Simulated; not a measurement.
**RhH: strain energy, fitted**

RhH, Fm-3m, a = 3.990 Å. The structure is a Materials Project entry; whether it is the stable form wasn't checked. The program: PBEsol, PAW, 420 eV, Γ-centred 14×14×10 mesh on 4 atoms, Gaussian smearing 0.10 eV; no spin polarisation. Series: uniaxial strain along a, with b, c and atoms relaxed; x is the strain in per cent. The axes a, b, c are those of the computed cell (2.821, 2.821, 3.990 Å), along [1 1 0], [-1 1 0], [0 0 1] of the cell named above. y is the free energy over the unstrained cell, V0 = 7.938 Å³/atom.

```tsv
x (%)	y (meV/atom)
-4.5	12.37
-3.0	4.85
-1.5	?
0.0	0.00
1.5	0.96
3.0	3.29
4.5	6.50
```

Fit y = c2 x² + c3 x³ to the other rows, turn c2 into a modulus, and predict the missing energy.

Least squares on the rows shown. y = 0.4637 x² − 0.03194 x³. In eV per unit strain² c2 is 4.637; this is Young's modulus along the axis (E = ½ Y V0 ε²): 2 × 4.637 × 160.2 / (7.938) = 187 GPa. The unstrained cell keeps some stress along the strain, worth a slope of 0.04 meV/atom per %, which the form leaves out. With a term in x⁴ added, the coefficient of x² becomes 0.4439, 4 % less, which shows how far this figure hangs on the form. At x = -1.5 the fit asked for gives 1.15 meV/atom. The run gave 1.02 meV/atom, so the fit is 0.13 meV/atom too high, within twice the rms miss on the fitted rows (0.09 meV/atom).

Wall times with 4 atoms in the input, where recorded: PBEsol single point, 7.5 s; PBEsol cell relaxation (6 runs), 38 to 62 s each. They ran on one thread (processor not recorded). This isn't a like-for-like benchmark. The program was a development build.
